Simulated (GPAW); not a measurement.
HgS:

```
Hg S
1.0
     0.00000    2.79076    2.79076
     2.79076    0.00000    2.79076
     2.79076    2.79076    0.00000
Hg S
1 1
Direct
  0.00000 0.00000 0.00000
  0.50000 0.50000 0.50000
```

Measurements of this composition are mostly on another form, of space group No. 152.

Base run:

```yaml
Program: GPAW 26.7.0
Functional: LDA
Potentials_or_basis: the program's PAW data sets (release 1.2.1) made for this functional
Cutoff: 600 eV
Basis: pw
k_mesh: 8 × 8 × 8
Occupations: fermi-dirac, width 0.05 eV
Spin: no spin polarisation
```

Its results: pressure -6.7 GPa.

Q: After a change of settings the same cell gave: pressure 1.6 GPa. Which change was it?
A. occupations from fermi-dirac, width 0.05 eV to gaussian, width 0.02 eV
B. functional from LDA to revPBE; band points from 60 to 100
C. functional from LDA to BLYP; potentials or basis from the program's PAW data sets (release 1.2.1) made for this functional to PAW data sets generated in the run's folder for this functional

A: B.

Runs at the PBE level aren't shown here.

Cost: 6 timed runs behind this (inputs of 2 atoms) needed 13 to 94 s of wall time each (median 72 s), on one thread of Arm Neoverse N1 or Arm Neoverse V2. Of these: LDA single point, 13 s; revPBE band structure, 94 s. The times give a sense of scale, and aren't a controlled comparison. The hosts were shared, so the times are rough.
